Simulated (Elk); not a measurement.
Structure from Materials Project entry mp-238 (possibly hypothetical), not relaxed further.

A run on MnPd: DFT, PBE, all-electron APW+lo, Dirac cores, scalar-relativistic bands (Elk 11.2.3 with local patches). The input:

```
tasks
  0
  110
  115
  15

xctype
  20

rgkmax
  8.0

gmaxvr
  16.0

lmaxapw
  10

lmaxo
  7

lmaxi
  1

nrmtscf
  2.0

nempty
  8

epspot
  1e-06

epsengy
  1e-05

maxscl
  120

hmaxvr
  6.0

lradstp
  4

swidth
  0.003

reducebf
  0.5

spinpol
  .true.

tforce
  .true.

sppath
  './'

avec
  5.67120455580 0.00000000000 0.00000000000
  0.00000000000 5.67120455580 0.00000000000
  0.00000000000 0.00000000000 6.31825604186

atoms
  2
  'Mn.in'
  1
  0.000000000000 0.000000000000 0.000000000000   0.000 0.000 -0.500
  'Pd.in'
  1
  0.500000000000 0.500000000000 0.500000000000   0.000 0.000 0.000

ngridk
  10 10 9
```

Sphere radii set in the species files: Pd 2.44, Mn 2.26 bohr.

Total energy and RMS change of the potential by loop (first and last loops):

```tsv
loop	E (Ha)	RMS ΔV (Ha)
1	-6202.288559	–
2	-6203.561346	2.04e+00
3	-6203.027689	2.15e+00
4	-6203.134133	2.06e+00
5	-6206.883715	1.46e+00
15	-6205.717014	6.67e-05
16	-6205.716188	9.54e-06
17	-6205.715991	1.91e-05
18	-6205.716011	5.05e-06
19	-6205.716048	1.11e-06
20	-6205.716072	5.13e-07
21	-6205.716074	1.11e-07
22	-6205.716076	–
```

Messages:

```
Error(writeefg): lmaxi too small for calculating the EFG : 1
 Run the ground-state calculation again with lmaxi >= 2
```

Question: Did this run give a result to trust?

Answer: In part. The ground state converged and stands; the field-gradient step (task 115) then stopped, since the gradient needs l = 2 in the inner part of the spheres and lmaxi = 1 leaves it out. lmaxi of 2 or more cures it.

Timing: the Elk run behind this (2 atoms in its input) lasted 4.6 min of wall time on one thread (processor not recorded). The command was `OMP_NUM_THREADS=1 elk`.
